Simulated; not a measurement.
## GaP: the effect of functional

GaP:

```
CELL_PARAMETERS angstrom
0.00000 2.68842 2.68842
2.68842 0.00000 2.68842
2.68842 2.68842 0.00000
ATOMIC_POSITIONS crystal
Ga 0.00000 0.00000 0.00000
P 0.75000 0.75000 0.75000
```

The cell isn't the ideal one: volume scaled by 0.96.

Alike in all runs:

- Program: an electronic-structure code
- Task: single point
- Potentials or basis: all-electron LAPW, scalar-relativistic
- Basis error allowed: 0.001 eV/atom
- k mesh: 8 × 8 × 8
- Occupations: fermi-dirac, width 0.05 eV
- Spin: no spin polarisation

| functional | cutoff | gap on the mesh (eV) | pressure (GPa) |
| --- | --- | --- | --- |
| LDA | 289 eV (chosen from the basis error) | 1.41 | 0.8 |
| PBEsol | 289 eV (chosen from the basis error) | 1.43 | 3.1 |
| r2SCAN | 288 eV (chosen from the basis error) | ? | ? |

Task: What does the run with functional r2SCAN give?

Result: gap on the mesh 1.82 eV; pressure 4.0 GPa.

A k mesh can miss the band edges.

Wall-clock times with 2 atoms in the input: LDA single point, 11 s; PBEsol single point, 11 s; r2SCAN single point, 14 s. They ran on one thread of Arm Neoverse V1. This isn't a like-for-like benchmark. The hosts were shared, so the times are rough. The program was a development build.
